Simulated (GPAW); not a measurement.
Here is a GPAW 26.7.0 calculation.

run.py

```python
import numpy as np
from ase.dft.bandgap import bandgap
from ase.io import read, write
from gpaw import GPAW, PW
from gpaw.spinorbit import soc_eigenstates

atoms = read('POSCAR')

calc = GPAW(mode=PW(600),
            xc={'name': 'optB88-vdW', 'backend': 'libvdwxc'},
            kpts={'size': (7, 7, 7), 'gamma': True},
            occupations={'name': 'fermi-dirac', 'width': 0.05},
            nbands=18,
            convergence={'density': 1e-05, 'energy': 1e-05},
            maxiter=150,
            legacy_gpaw=True,
            txt='gpaw.txt')
atoms.calc = calc
energy = atoms.get_potential_energy()
forces = atoms.get_forces()
calc.write('gs.gpw')
write('result.traj', atoms)
print(f'Energy: {energy:.6f} eV')
print('Forces (eV/A):')
print(forces.round(4))
print('Fermi level:', round(calc.get_fermi_level(), 4), 'eV')
print(f'Gap: {bandgap(calc)[0]:.4f} eV, direct: {bandgap(calc, direct=True)[0]:.4f} eV')

path = atoms.cell.bandpath('GXWKGLUWLK,UX', npoints=100, eps=1e-4)
bs_calc = calc.fixed_density(kpts=path, symmetry='off', nbands=29,
                             convergence={'bands': 'CBM+6.0', 'eigenstates': 1e-6}, txt='bands.txt')
bs = bs_calc.band_structure()
bs.write('bs.json')
print(f'Gap on the path: {bandgap(bs_calc)[0]:.4f} eV')

soc = soc_eigenstates(bs_calc, theta=90, phi=0)
np.savetxt('soc_bands.dat', soc.eigenvalues(), fmt='%.4f')
mesh = soc_eigenstates('gs.gpw', theta=90, phi=0)
np.savetxt('soc_mesh.dat', mesh.eigenvalues(), fmt='%.4f')
print('Fermi level with spin-orbit coupling:', round(mesh.fermi_level, 4), 'eV')
```

POSCAR

```
HgS
1.0
    0.0000000000      2.7907650000      2.7907650000
    2.7907650000      0.0000000000      2.7907650000
    2.7907650000      2.7907650000      0.0000000000
Hg S
1 1
Direct
    0.0000000000      0.0000000000      0.0000000000
    0.5000000000      0.5000000000      0.5000000000
```

Potentials or basis: GPAW PAW data sets (gpaw-data 1.2.1), pw.

Launch:

```sh
$ OMP_NUM_THREADS=1 python run.py
```

Q: What does it give for the band gap along the path?

A: None (metal or under the smearing width).

Levels at the corners of the path, in eV from the Fermi level:
| point | band 20 | band 21 | band 22 | band 23 | band 24 | band 25 | band 26 | band 27 | band 28 | band 29 |
| --- | --- | --- | --- | --- | --- | --- | --- | --- | --- | --- |
| Γ | -1.43 | -1.18 | -1.18 | -1.18 | -1.18 | -0.82 | -0.82 | 9.21 | 9.21 | 9.44 |
| X | -4.32 | -2.58 | -2.58 | -2.31 | -2.31 | -1.54 | -1.54 | 6.71 | 6.71 | 8.73 |
| W | -3.55 | -3.30 | -3.30 | -3.11 | -3.11 | 2.15 | 2.15 | 6.19 | 6.19 | 7.41 |
| K | -3.98 | -3.58 | -3.58 | -1.49 | -1.49 | 0.87 | 0.88 | 6.31 | 6.31 | 7.83 |
| Γ | -1.43 | -1.18 | -1.18 | -1.18 | -1.18 | -0.82 | -0.82 | 9.21 | 9.21 | 9.44 |
| L | -4.69 | 0.00 | 0.00 | 0.11 | 0.11 | 3.07 | 3.07 | 4.74 | 4.74 | 5.30 |
| U | -3.98 | -3.58 | -3.58 | -1.49 | -1.49 | 0.87 | 0.88 | 6.31 | 6.31 | 7.83 |
| W | -3.55 | -3.30 | -3.30 | -3.11 | -3.11 | 2.15 | 2.15 | 6.19 | 6.19 | 7.42 |
| L | -4.69 | 0.00 | 0.00 | 0.11 | 0.11 | 3.07 | 3.07 | 4.74 | 4.74 | 5.29 |
| K | -3.98 | -3.58 | -3.58 | -1.49 | -1.49 | 0.87 | 0.88 | 6.31 | 6.31 | 7.83 |
| U | -3.98 | -3.58 | -3.58 | -1.49 | -1.49 | 0.87 | 0.88 | 6.31 | 6.31 | 7.83 |
| X | -4.32 | -2.58 | -2.58 | -2.31 | -2.31 | -1.54 | -1.54 | 6.71 | 6.71 | 8.73 |

Caveat: spin-orbit coupling was added after a scalar SCF, so levels and gaps hold it while energy, forces, pressure and moments don't; this program's spin-orbit splittings come out too wide for heavy elements; the PAW data sets were made with another functional, which shifts forces and pressure a little.

Time and hardware: the optB88-vdW band structure behind this (2 atoms in its input) took 61 s (wall time) on one thread of Arm Neoverse V1. The host was shared with other jobs.
